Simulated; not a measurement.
AlBW:

```
CELL_PARAMETERS angstrom
1.60298 -6.95870 0.00000
1.60298 6.95870 0.00000
0.00000 0.00000 3.10445
ATOMIC_POSITIONS crystal
W 0.90958 0.09042 0.25000
W 0.09042 0.90958 0.75000
Al 0.30014 0.69986 0.75000
Al 0.69986 0.30014 0.25000
B 0.46548 0.53452 0.75000
B 0.53452 0.46548 0.25000
```

The cell comes from a database or a generator and needn't be the stable form of this composition.

| Quantity | Value |
| --- | --- |
| Program | unnamed code |
| Task | relaxation of cell and atoms |
| Functional | RPBE |
| Potentials or basis | built-in PAW |
| Cutoff | 420 eV (not typed: the program's choice for these potentials) |
| k mesh | 9 × 9 × 9 |
| Occupations | fermi-dirac, width 0.05 eV |
| Spin | no spin polarisation |

At the start: volume 11.54 Å³/atom.

Problem. How do energy, volume and symmetry change on relaxing?

Solution. It ends after 6 steps and the volume is 11.89 Å³/atom (+3.0 %); space group Cmcm (No. 63, to 0.05 Å).

The path:
```tsv
step	energy change (eV)	largest force (eV/Å)	volume (Å³)
1	0.0000	0.1245	69.26
2	-0.0373	0.0795	72.12
3	-0.0441	0.0410	71.39
4	-0.0442	0.0162	71.34
5	-0.0442	0.0003	71.35
6	-0.0460	0.0009	71.35
```

Final structure:
```
W Al B
1.0
     1.61874   -7.03665    0.00000
     1.61874    7.03665    0.00000
     0.00000    0.00000    3.13206
W Al B
2 2 2
Direct
  0.90992 0.09008 0.25000
  0.09008 0.90992 0.75000
  0.30025 0.69975 0.75000
  0.69975 0.30025 0.25000
  0.46591 0.53409 0.75000
  0.53409 0.46591 0.25000
```

Caveat: the plane-wave basis is chosen anew once the cell has moved, so the energies of steps on either side of that aren't comparable; the PAW data sets come from PBE, with cores solved anew for the run's functional, which leaves a small shift of forces and pressure.

Cost: the RPBE cell relaxation behind this (6 atoms in its input) took 40 s on 2 threads of Arm Neoverse V1, with a peak memory of 0.49 GiB. The command was `dft run input.yaml --threads 2 --pin off --max-ram 5632MiB --backend cpu --events-out ev --progress --plain --runs-dir out`. The host was shared, and the program was a development build.
